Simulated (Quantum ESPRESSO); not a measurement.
Write the native input for Quantum ESPRESSO 7.5 that does the following.

| Item | Value |
| --- | --- |
| Task | single point |
| Functional | PBE |
| Potentials or basis | SSSP 1.3 efficiency PBE |
| Cutoff | 748 eV |
| Density cutoff | 5987 eV |
| k mesh | 9 × 9 × 8 |
| Occupations | fermi-dirac, width 0.05 eV |
| Spin | no spin polarisation |
| Mixing beta | 0.5 |
| Most SCF iterations | 120 |
| SCF threshold | 4e-10 Ry |

TiS:

```
CELL_PARAMETERS angstrom
3.26717 0.00000 0.00000
-1.63359 2.82945 0.00000
0.00000 0.00000 3.21706
ATOMIC_POSITIONS crystal
Ti 0.66667 0.33333 0.00000
S 0.00000 0.00000 0.50000
```

The cell comes from a database or a generator and needn't be the stable form of this composition.

These files were run (other wordings do the same):

pw.in

```
&CONTROL
  calculation = 'scf'
  prefix = 'pwscf'
  outdir = './tmp'
  pseudo_dir = './pseudo'
  tprnfor = .true.
  tstress = .true.
  disk_io = 'nowf'
/
&SYSTEM
  ibrav = 0
  nat = 2
  ntyp = 2
  ecutwfc = 55
  ecutrho = 440
  nbnd = 15
  occupations = 'smearing'
  smearing = 'fd'
  degauss = 0.00367493
/
&ELECTRONS
  conv_thr = 4d-10
  electron_maxstep = 120
  mixing_beta = 0.5
/
ATOMIC_SPECIES
Ti    47.8670 ti_pbe_v1.4.uspp.F.UPF
S     32.0600 s_pbe_v1.4.uspp.F.UPF
CELL_PARAMETERS angstrom
   3.2671707815    0.0000000000    0.0000000000
  -1.6335853908    2.8294528953    0.0000000000
   0.0000000000    0.0000000000    3.2170621100
ATOMIC_POSITIONS crystal
Ti     0.6666666667    0.3333333333    0.0000000000
S      0.0000000000    0.0000000000    0.5000000000
K_POINTS automatic
9 9 8 0 0 0
```

Potentials or basis: SSSP 1.3 efficiency PBE.

Command:

```sh
$ OMP_NUM_THREADS=1 pw.x -in pw.in > pw.out
```

Results of the run:

| Item | Value |
| --- | --- |
| Pressure | 0.2 GPa |
| Band gap on the k mesh | none (metal or under the smearing width) |

Wall time 21 s on 1 thread of Arm Neoverse V2, with other jobs on the host, peak memory 0.15 GiB.
